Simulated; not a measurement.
Space group P-3m1 (No. 164). a = 4.241 Å, b = 4.241 Å, c = 5.223 Å, α = 90.00°, β = 90.00°, γ = 120.00°
```
atom site symmetry x y z
  Ga    1a      -3m.  0.0000  0.0000  0.0000
  Ga    2d       3m.  0.3333  0.6667  0.6430
  Pt    2d       3m.  0.3333  0.6667  0.1629
```

Equation of state of this Ga₃Pt₂ structure (not necessarily the ground state), with shape and atoms relaxed at each volume where symmetry leaves them free. It has no gap at any of these volumes. Theory: DFT PBEsol, scalar-relativistic, plane waves, PAW.

Cutoff 420 eV; k points 12×12×8 on the computed 5-atom cell (Γ-centred); Gaussian smearing, width 0.10 eV; no spin polarisation.

```
V (Å³/atom) E − E(largest V) (meV/atom) P (GPa)
     15.297                         6.92    10.92
     15.785                       -17.06     4.98
     16.273                       -24.49     0.00
     16.761                       -17.98    -4.15
     17.249                         0.00    -7.55
```

Q: Fit a third-order Birch–Murnaghan equation to E(V).

A: V0 = 16.27 Å³/atom, B0 = 151 GPa, B0' = 5.1.

Spin-orbit coupling is left out, which matters for the bands of heavy elements.

Wall-clock times with 5 atoms in the input, where recorded: PBEsol fixed-volume relaxation (4 runs), 92 s to 2.2 min each on one thread of Arm Neoverse V2; PBEsol cell relaxation, 3.7 min on one thread of Arm Neoverse V1. Each time covers all that its run computed. The hosts were shared, so the times are rough. The program was a development build.
